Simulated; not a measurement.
# Barrier of one jump, Co in Mg

These are results of an electronic-structure code, DFT PBE, scalar-relativistic, plane waves, PAW, not measurements. Settings: 420 eV cutoff, 3×3×3 k-mesh, Gaussian smearing of 0.10 eV, collinear spin.

In a supercell of 18 host sites, Co trades places with a neighbouring Mg vacancy, moving 3.79 Å between the relaxed ends. Climbing-image nudged elastic band at fixed cell with images 0 (start) to 6 (end), the path measured over all atoms, converged to 0.05 eV/Å; the order of the saddle wasn't checked, and the small cell leaves errors of about a tenth of an eV.

Command:

```bash
dft run input.yaml --threads 4 --pin off --max-ram 8192MiB --backend cpu --events-out ev --progress --plain --runs-dir out
```

Input:

```yaml
crystal:
  lattice:
    - [4.8132675757, -2.7789413306, -5.1459161592]
    - [-4.8132675757, -2.7789413305, -5.1459161592]
    - [1.0e-10, 5.557882661, -5.1459161592]
  atoms:
    - { symbol: Co, position: [0.1383063404, 0.4307014647, 0.1383063404], spin: 1.08 }
    - { symbol: Mg, position: [0.8079926227, 0.4720033272, 0.4584613217] }
    - { symbol: Mg, position: [0.4564803066, 0.1512690457, 0.1420333554] }
    - { symbol: Mg, position: [0.4584613217, 0.4720033272, 0.8079926227] }
    - { symbol: Mg, position: [0.1420333554, 0.1512690457, 0.4564803066] }
    - { symbol: Mg, position: [0.8341060344, 0.7887719217, 0.1506955718] }
    - { symbol: Mg, position: [0.8108467386, 0.136917932, 0.8108467386] }
    - { symbol: Mg, position: [0.4685884529, 0.8087669587, 0.4685884529] }
    - { symbol: Mg, position: [0.1506955718, 0.7887719217, 0.8341060344] }
    - { symbol: Mg, position: [0.1919104967, 0.2041842514, 0.8729344316] }
    - { symbol: Mg, position: [0.8729344316, 0.2041842514, 0.1919104967] }
    - { symbol: Mg, position: [0.5381369357, 0.8633412816, 0.8627451051] }
    - { symbol: Mg, position: [0.5264904402, 0.1958626493, 0.5264904402] }
    - { symbol: Mg, position: [0.8783986883, 0.525561341, 0.8783986883] }
    - { symbol: Mg, position: [0.8627451051, 0.8633412816, 0.5381369357] }
    - { symbol: Mg, position: [0.4871392071, 0.5409694439, 0.1802895065] }
    - { symbol: Mg, position: [0.1802895065, 0.5409694439, 0.4871392071] }
basis:
  ecutwfc: 420
  xc_grid: 2
kpoints:
  mp_grid: { grid: [3, 3, 3], shift: [0.0, 0.0, 0.0] }
hamiltonian:
  xc: pbe
scf:
  occupations: { method: gaussian, width: 0.1 }
output:
  forces: true
magnetization:
  spin_polarized: true
neb:
  images: 5
  f_tol: 0.05
  max_iterations: 70
  order_check: false
  final_atoms:
    - { symbol: Co, position: [0.1950341144, 0.9026178751, 0.1950341144] }
    - { symbol: Mg, position: [0.7951939981, 0.469992747, 0.4705876157] }
    - { symbol: Mg, position: [0.4603982573, 0.1291482767, 0.1414223601] }
    - { symbol: Mg, position: [0.4705876157, 0.469992747, 0.7951939981] }
    - { symbol: Mg, position: [0.1414223601, 0.1291482767, 0.4603982573] }
    - { symbol: Mg, position: [0.8462038668, 0.792360747, 0.1530482381] }
    - { symbol: Mg, position: [0.8068407251, 0.1374736837, 0.8068407251] }
    - { symbol: Mg, position: [0.4549347263, 0.8077737427, 0.4549347263] }
    - { symbol: Mg, position: [0.1530482381, 0.792360747, 0.8462038668] }
    - { symbol: Mg, position: [0.1913003657, 0.1820618873, 0.8768566301] }
    - { symbol: Mg, position: [0.8768566301, 0.1820618873, 0.1913003657] }
    - { symbol: Mg, position: [0.525344037, 0.8613297255, 0.8748695428] }
    - { symbol: Mg, position: [0.5224840254, 0.1964185164, 0.5224840254] }
    - { symbol: Mg, position: [0.8647460043, 0.5245650186, 0.8647460043] }
    - { symbol: Mg, position: [0.8748695428, 0.8613297255, 0.525344037] }
    - { symbol: Mg, position: [0.4992140813, 0.5445710871, 0.1826325224] }
    - { symbol: Mg, position: [0.1826325224, 0.5445710871, 0.4992140813] }
```

Course of the band:

| iteration | largest band force (eV/Å) | climbing image | energies over image 0 (eV) |
| --- | --- | --- | --- |
| 1 | 0.696 | none | 0.000 0.344 1.056 1.466 1.057 0.344 0.000 |
| 2 | 0.356 | 3 | 0.000 0.321 0.878 1.170 0.878 0.321 0.000 |
| 3 | 0.066 | 3 | 0.000 0.303 0.801 1.047 0.801 0.303 0.000 |
| 4 | 0.029 | 3 | 0.000 0.300 0.797 1.041 0.797 0.300 0.000 |

Final band:

| image | path (Å) | E − E(0) (eV) | Co x (Å) | Co y (Å) | Co z (Å) | force on Co (eV/Å) |
| --- | --- | --- | --- | --- | --- | --- |
| 0 | 0.00 | 0.000 | -1.407 | -0.813 | -3.640 | 0.01 |
| 1 | 0.67 | 0.300 | -1.760 | -1.016 | -4.070 | 0.67 |
| 2 | 1.34 | 0.797 | -2.087 | -1.205 | -4.592 | 0.62 |
| 3 | 2.00 | 1.041 | -2.407 | -1.389 | -5.146 | 0.00 |
| 4 | 2.67 | 0.797 | -2.726 | -1.574 | -5.700 | 0.62 |
| 5 | 3.34 | 0.300 | -3.054 | -1.763 | -6.222 | 0.67 |
| 6 | 4.01 | 0.000 | -3.406 | -1.966 | -6.652 | 0.01 |

Barrier 1.04 eV. Time: 27 min on 4 threads of Intel(R) Xeon(R) Platinum 8375C CPU @ 2.90GHz (Ice Lake), with other jobs on the host, peak memory 5 GiB.